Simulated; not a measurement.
# TaSeS (P3m1): one cell, many starting occupations (series 2), part 2 of 2

Aim: start the open shells of TaSeS (P3m1) from different occupation matrices at one fixed cell, and see in which states the SCF ends. Cell and atoms stay fixed.

DFT PBE+U (U = 5 eV, J = 0.9 eV on Ta d), plane waves, PAW, no spin–orbit coupling unless a run says so.

### Step 4. Random orbitals: single harmonics, first filling

File input.yaml:

```yaml
crystal:
  lattice:
    - [3.43332823, 0.0, 0.0]
    - [-1.71666411, 2.97334946, 0.0]
    - [0.0, 0.0, 6.39995085]
  atoms:
    - { symbol: S, position: [0.3333333333, 0.6666666667, 0.245495] }
    - { symbol: Se, position: [0.6666666667, 0.3333333333, 0.743908] }
    - { symbol: Ta, position: [0.0, 0.0, 0.010597], spin: 1.0 }
basis:
  ecutwfc: 420
  ecutrho_ratio: 4
kpoints:
  mp_grid: { grid: [6, 6, 3] }
hamiltonian:
  xc: pbe
  hubbard:
    sites:
      - { site: 2, l: d, u: 5.0, j: 0.9, starting_ns: [{ spin: up, occupation_matrix: s2up }, { spin: down, occupation_matrix: s2down }] }
    occupation_matrices:
      s2up:
        matrix:
          - [0.02, 0.0, 0.0, 0.0, 0.0]
          - [0.0, 0.02, 0.0, 0.0, 0.0]
          - [0.0, 0.0, 0.97, 0.0, 0.0]
          - [0.0, 0.0, 0.0, 0.02, 0.0]
          - [0.0, 0.0, 0.0, 0.0, 0.02]
      s2down:
        matrix:
          - [0.02, 0.0, 0.0, 0.0, 0.0]
          - [0.0, 0.02, 0.0, 0.0, 0.0]
          - [0.0, 0.0, 0.02, 0.0, 0.0]
          - [0.0, 0.0, 0.0, 0.02, 0.0]
          - [0.0, 0.0, 0.0, 0.0, 0.02]
    ns_hold: until_converged
scf:
  occupations: { method: gaussian, width: 0.05 }
  lower_state_search: "off"
  max_iter: 150
output:
  forces: true
  stress: true
  eigenvalues: true
  populations: true
  hubbard: { sites: [{ site: 2, l: d }] }
magnetization:
  spin_polarized: true
```

The typed matrices put 0.97 on the chosen orbitals and 0.02 on the others, and are held until the SCF converges, then released.

Launch:

```
$ dft run input.yaml --threads 2 --pin off --max-ram 3072MiB --backend cpu --events-out ev --progress --plain --runs-dir out
```

What it wrote (excerpt; [...] marks lines left out):

```text
Warning: crystal.symmetry: narrowed to the stabiliser of the occupation matrices — unitary ops 6 → 2; lowered by the specified shell (site 2, l: d); largest admitted image defect 1.6e-9, smallest excluded 7.1e-1 — at a splitting's scale: the group the occupation matrices' own texture admits
Warning: RAYON_NUM_THREADS=2 ignored (pool sized by the plan → 2); use --threads N
S: projections on atomic orbitals take those of the free atom [Ne] 3s2 3p4, of charge +0.00 (hamiltonian.pseudopotentials.projection_atoms); the dataset's partial waves leave at most 1.6e-7 of an orbital's norm unspanned inside its sphere
Se: projections on atomic orbitals take those of the free atom [Ar] 3d10 4s2 4p4, of charge +0.00 (hamiltonian.pseudopotentials.projection_atoms); the dataset's partial waves leave at most 2.3e-6 of an orbital's norm unspanned inside its sphere
Ta: projections on atomic orbitals take those of the free atom [Kr 4d10 4f14] 5s2 5p6 5d3 6s2, of charge +0.00 (hamiltonian.pseudopotentials.projection_atoms); the dataset's partial waves leave at most 6.0e-5 of an orbital's norm unspanned inside its sphere
[...]
Pseudopotentials: kind: paw
[...]
WARN: hamiltonian.hubbard: on 1 of 2 specified blocks the occupation matrix of this SCF's result fails the test of the specified filling. At site 2 ↑ (sites count from 0 in the list of atoms of the cell that this SCF solves) the least filled combination of the orbitals specified full has [...]
--- Stress (GPa, compression-positive) ---
        6.189450       0.000000      -0.000000
        0.000000       6.189526      -0.000046
       -0.000000      -0.000046       1.101601
  P = ⅓ Tr σ = 4.4935 GPa (44.935 kbar)
--- Band table (eV; the first three rows and the last of 68) ---
[... band rows left out ...]
[...]
Occupation matrices written to <dir>
--- Löwdin populations: 3 sites ---
  site symbol       q [e]    m [muB]
     0      S      6.3004    -0.0821
     1     Se     16.2208    -0.1650
     2     Ta     12.2916     1.2172
  spilling = 0.005346 (of n_electrons = 35.000000)
--- Occupation matrices: 1 shell (run DFT+U table (all-electron-ortho-atomic); ε = 1.04e-3) ---
  Ta2 d_5D: site group C3v (3m)
  Ta2 d_5D up     Tr n = 2.4508  λ = 0.392 0.392 0.500 0.583 0.584  [2× x2-y2 0.31 E(1.00) | z2 1.00 A1(1.00) | 2× yz 0.31 E(1.00)]
  Ta2 d_5D dn     Tr n = 1.2588  λ = 0.146 0.155 0.155 0.401 0.401  [z2 1.00 A1(1.00) | 2× xy 0.33 E(1.00) | 2× xz 0.33 E(1.00)]
  specified occupation → Ta2 d_5D up: matrix, ‖Δ‖_F = 1.0532, Tr Δ = -1.4008, displaced = 1.1675, d_λ = 0.9869; orbital distance = 0.9333
  specified occupation → Ta2 d_5D dn: matrix, ‖Δ‖_F = 0.5856, Tr Δ = -1.1588, displaced = 0.5794, d_λ = 0.5856; orbital distance = 0.0000
  Tr n, λ and their labels are of the run-group-symmetrised matrices; stabiliser: 6 of 12 elements of G0×{1,Θ} (closed), max defect 3.1e-5 at τ = 2.2e-4
```

It took 55 s on 2 threads of Arm Neoverse N1, shared host; peak memory 0.47 GiB.

It ends with no gap, pressure 4.5 GPa, moments in spheres Se -0.10; Ta 0.64 μB, largest force component 0.11 eV/Å, 2 symmetry operations imposed. The program reports that the typed filling wasn't kept.

The shells' filling, with natural orbitals sorted by occupation:

```csv
shell,channel,electrons,over 0.8,0.2 to 0.8,under 0.2
Ta 5d (atom 3),up,2.45,0,5,0
Ta 5d (atom 3),down,1.26,0,2,3
```

### Step 5. Random orbitals: fully mixed, one electron fewer

input.yaml, as its differences from that of step 4:

```diff
@@ -8,3 +8,3 @@
     - { symbol: Se, position: [0.6666666667, 0.3333333333, 0.743908] }
-    - { symbol: Ta, position: [0.0, 0.0, 0.010597], spin: 1.0 }
+    - { symbol: Ta, position: [0.0, 0.0, 0.010597], spin: 0.3 }
 basis:
@@ -24,3 +24,3 @@
           - [0.0, 0.02, 0.0, 0.0, 0.0]
-          - [0.0, 0.0, 0.97, 0.0, 0.0]
+          - [0.0, 0.0, 0.02, 0.0, 0.0]
           - [0.0, 0.0, 0.0, 0.02, 0.0]
@@ -34,3 +34,3 @@
           - [0.0, 0.0, 0.0, 0.0, 0.02]
-    ns_hold: until_converged
+    ns_hold: { iters: 5 }
 scf:
```

At this filling each channel is wholly full or empty, so no choice of orbitals remains. The typed matrices are held for 5 cycles.

Launch:

```
$ dft run input.yaml --threads 2 --pin off --max-ram 3072MiB --backend cpu --events-out ev --progress --plain --runs-dir out
```

What it wrote (excerpt; [...] marks lines left out):

```text
Warning: RAYON_NUM_THREADS=2 ignored (pool sized by the plan → 2); use --threads N
S: projections on atomic orbitals take those of the free atom [Ne] 3s2 3p4, of charge +0.00 (hamiltonian.pseudopotentials.projection_atoms); the dataset's partial waves leave at most 1.6e-7 of an orbital's norm unspanned inside its sphere
Se: projections on atomic orbitals take those of the free atom [Ar] 3d10 4s2 4p4, of charge +0.00 (hamiltonian.pseudopotentials.projection_atoms); the dataset's partial waves leave at most 2.3e-6 of an orbital's norm unspanned inside its sphere
Ta: projections on atomic orbitals take those of the free atom [Kr 4d10 4f14] 5s2 5p6 5d3 6s2, of charge +0.00 (hamiltonian.pseudopotentials.projection_atoms); the dataset's partial waves leave at most 6.0e-5 of an orbital's norm unspanned inside its sphere
[...]
[... 1 set-up line as earlier in the session ...]
[...]
[... band rows left out ...]
[...]
Occupation matrices written to <dir>
--- Löwdin populations: 3 sites ---
  site symbol       q [e]    m [muB]
     0      S      6.3004    -0.0821
     1     Se     16.2208    -0.1650
     2     Ta     12.2916     1.2172
  spilling = 0.005346 (of n_electrons = 35.000000)
--- Occupation matrices: 1 shell (run DFT+U table (all-electron-ortho-atomic); ε = 1.12e-3) ---
  Ta2 d_5D: site group C3v (3m)
  Ta2 d_5D up     Tr n = 2.4508  λ = 0.392 0.392 0.500 0.583 0.583  [2× x2-y2 0.31 E(1.00) | z2 1.00 A1(1.00) | 2× xz 0.31 E(1.00)]
  Ta2 d_5D dn     Tr n = 1.2588  λ = 0.146 0.155 0.155 0.401 0.401  [z2 1.00 A1(1.00) | 2× x2-y2 0.33 E(1.00) | 2× xz 0.33 E(1.00)]
  specified occupation → Ta2 d_5D up: matrix, ‖Δ‖_F = 1.0687, Tr Δ = -2.3508, displaced = 1.1754, d_λ = 1.0687; orbital distance = 0.0000
  specified occupation → Ta2 d_5D dn: matrix, ‖Δ‖_F = 0.5856, Tr Δ = -1.1588, displaced = 0.5794, d_λ = 0.5856; orbital distance = 0.0000
  Tr n, λ and their labels are of the run-group-symmetrised matrices; stabiliser: 6 of 12 elements of G0×{1,Θ} (closed), max defect 1.6e-15 at τ = 2.4e-4
```

Run time: 17 s. Hardware: 2 threads of Arm Neoverse N1, shared host; peak memory 0.4 GiB.

End state: no gap, pressure 4.5 GPa, moments in spheres Se -0.10; Ta 0.64 μB, largest force component 0.11 eV/Å, 6 symmetry operations imposed. The program reports that the typed filling wasn't kept.

The shells' filling, with natural orbitals sorted by occupation:

```csv
shell,channel,electrons,over 0.8,0.2 to 0.8,under 0.2
Ta 5d (atom 3),up,2.45,0,5,0
Ta 5d (atom 3),down,1.26,0,2,3
```

### Step 6. Random orbitals: drawn by pairs, second filling

input.yaml, as its differences from that of step 5:

```diff
@@ -8,3 +8,3 @@
     - { symbol: Se, position: [0.6666666667, 0.3333333333, 0.743908] }
-    - { symbol: Ta, position: [0.0, 0.0, 0.010597], spin: 0.3 }
+    - { symbol: Ta, position: [0.0, 0.0, 0.010597], spin: 1.0 }
 basis:
@@ -22,3 +22,3 @@
         matrix:
-          - [0.02, 0.0, 0.0, 0.0, 0.0]
+          - [0.97, 0.0, 0.0, 0.0, 0.0]
           - [0.0, 0.02, 0.0, 0.0, 0.0]
@@ -34,3 +34,3 @@
           - [0.0, 0.0, 0.0, 0.0, 0.02]
-    ns_hold: { iters: 5 }
+    ns_hold: { iters: 12 }
 scf:
```

The typed matrices put 0.97 on the chosen orbitals and 0.02 on the others, and are held for 12 cycles.

Launch:

```
$ dft run input.yaml --threads 2 --pin off --max-ram 3072MiB --backend cpu --events-out ev --progress --plain --runs-dir out
```

What it wrote (excerpt; [...] marks lines left out):

```text
Warning: RAYON_NUM_THREADS=2 ignored (pool sized by the plan → 2); use --threads N
S: projections on atomic orbitals take those of the free atom [Ne] 3s2 3p4, of charge +0.00 (hamiltonian.pseudopotentials.projection_atoms); the dataset's partial waves leave at most 1.6e-7 of an orbital's norm unspanned inside its sphere
Se: projections on atomic orbitals take those of the free atom [Ar] 3d10 4s2 4p4, of charge +0.00 (hamiltonian.pseudopotentials.projection_atoms); the dataset's partial waves leave at most 2.3e-6 of an orbital's norm unspanned inside its sphere
Ta: projections on atomic orbitals take those of the free atom [Kr 4d10 4f14] 5s2 5p6 5d3 6s2, of charge +0.00 (hamiltonian.pseudopotentials.projection_atoms); the dataset's partial waves leave at most 6.0e-5 of an orbital's norm unspanned inside its sphere
[...]
[... 3 set-up lines as earlier in the session ...]
[...]
WARN: hamiltonian.hubbard: on 1 of 2 specified blocks the occupation matrix of this SCF's result fails the test of the specified filling. At site 2 ↑ (sites count from 0 in the list of atoms of the cell that this SCF solves) the least filled combination of the orbitals specified full has [...]
        0.000000       0.000000       1.101812
  P = ⅓ Tr σ = 4.4939 GPa (44.939 kbar)
--- Band table (eV; the first three rows and the last of 34) ---
[... band rows left out ...]
[...]
Occupation matrices written to <dir>
--- Löwdin populations: 3 sites ---
  site symbol       q [e]    m [muB]
     0      S      6.3004    -0.0821
     1     Se     16.2208    -0.1650
     2     Ta     12.2916     1.2172
  spilling = 0.005346 (of n_electrons = 35.000000)
--- Occupation matrices: 1 shell (run DFT+U table (all-electron-ortho-atomic); ε = 2.00e-2, under-converged) ---
  Ta2 d_5D: site group C3v (3m)
  Ta2 d_5D up     Tr n = 2.4508  λ = 0.392 0.392 0.500 0.584 0.584  [2× x2-y2 0.31 E(1.00) | z2 1.00 A1(1.00) | 2× xz 0.31 E(1.00)]
  Ta2 d_5D dn     Tr n = 1.2588  λ = 0.146 0.155 0.155 0.401 0.401  [3× z2 0.33 E(0.67) | 2× xz 0.33 E(1.00)]
  specified occupation → Ta2 d_5D up: matrix, ‖Δ‖_F = 1.0641, Tr Δ = -1.4008, displaced = 1.1703, d_λ = 0.9869; orbital distance = 1.2247
  specified occupation → Ta2 d_5D dn: matrix, ‖Δ‖_F = 0.5856, Tr Δ = -1.1588, displaced = 0.5794, d_λ = 0.5856; orbital distance = 0.0000
  Tr n, λ and their labels are of the run-group-symmetrised matrices; stabiliser: 6 of 12 elements of G0×{1,Θ} (closed), max defect 1.6e-15 at τ = 9.0e-3
```

Wall time 63 s (2 threads of Arm Neoverse N1, shared host); peak memory 0.45 GiB.

It ends with no gap, pressure 4.5 GPa, moments in spheres Se -0.10; Ta 0.64 μB, largest force component 0.11 eV/Å, 6 symmetry operations imposed. The program reports that the typed filling wasn't kept.

The shells' filling, with natural orbitals sorted by occupation:

```csv
shell,channel,electrons,over 0.8,0.2 to 0.8,under 0.2
Ta 5d (atom 3),up,2.45,0,5,0
Ta 5d (atom 3),down,1.26,0,2,3
```

### Step 7. The states in order of energy

What follows sums up all 2 parts.

Energies count from the lowest free state and have the smearing extrapolated to zero.

| start | energy (meV/atom) | gap (eV) | pressure (GPa) | largest moment (μB) | SCF cycles | time |
| --- | --- | --- | --- | --- | --- | --- |
| random orbitals: fully mixed, first filling | 0.0 | metal | 4.5 | 0.64 | 56 | 2.1 min |
| from atoms, symmetry kept, no search (earlier series) | 0.0 | metal | 4.5 | 0.64 | 21 | 13 s |
| random orbitals: fully mixed, one electron fewer | 0.0 | metal | 4.5 | 0.64 | 29 | 17 s |
| random orbitals: single harmonics, first filling | 0.0 | metal | 4.5 | 0.64 | 41 | 55 s |
| random orbitals: single harmonics, second filling | 0.0 | metal | 4.5 | 0.64 | 52 | 1.8 min |
| random orbitals: drawn by pairs, second filling | 0.0 | metal | 4.5 | 0.64 | 63 | 63 s |

The 6 free runs end within about 1 meV/atom of each other. So large a U on a 4d or 5d shell is far over usual values; moments found here can be its artefacts. The lowest state found need not be the ground state, and the geometry wasn't relaxed for any of them. Spin–orbit coupling is left out.
